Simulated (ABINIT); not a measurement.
MgPd:

```
CELL_PARAMETERS angstrom
3.16000 0.00000 0.00000
0.00000 3.16000 0.00000
0.00000 0.00000 3.16000
ATOMIC_POSITIONS crystal
Pd 0.50000 0.50000 0.50000
Mg 0.00000 0.00000 0.00000
```

```yaml
Program: ABINIT 10.8.3 (patched build)
Task: single point
Functional: PBE
Potentials_or_basis: JTH PAW PBE v2.0
Cutoff: 599 eV
k_mesh: 8 × 8 × 8
Occupations: fermi-dirac, width 0.05 eV
Spin: no spin polarisation
```

On this cell: pressure 2.8 GPa; largest force zero by symmetry; band gap on the k mesh none (metal or under the smearing width).

The same run follows on a disturbed copy (atoms moved at random, drawn with an rms of 0.05 Å):

```
CELL_PARAMETERS angstrom
3.16000 0.00000 0.00000
0.00000 3.16000 0.00000
0.00000 0.00000 3.16000
ATOMIC_POSITIONS crystal
Pd 0.49653 0.50663 0.49912
Mg 0.98707 0.00356 0.00154
```

Problem. What does the disturbed cell give?

Solution. The energy (extrapolated to zero smearing) moves by +1.2 meV/atom; pressure 2.9 GPa; largest force 0.143 eV/Å; band gap on the k mesh none (metal or under the smearing width).

Forces on the atoms (eV/Å):
```
Pd  -0.132 -0.041  0.034
Mg   0.132  0.041 -0.034
```

Time and hardware: of two timed runs behind this (PBE single point; inputs of 2 atoms), the shorter took 31 s of wall time and the longer 3.5 min, on one thread of Intel Xeon Platinum 8488C (Sapphire Rapids). Launch command: `abinit run.abi > log 2>&1`. The hosts were shared with other jobs, which can slow a run.
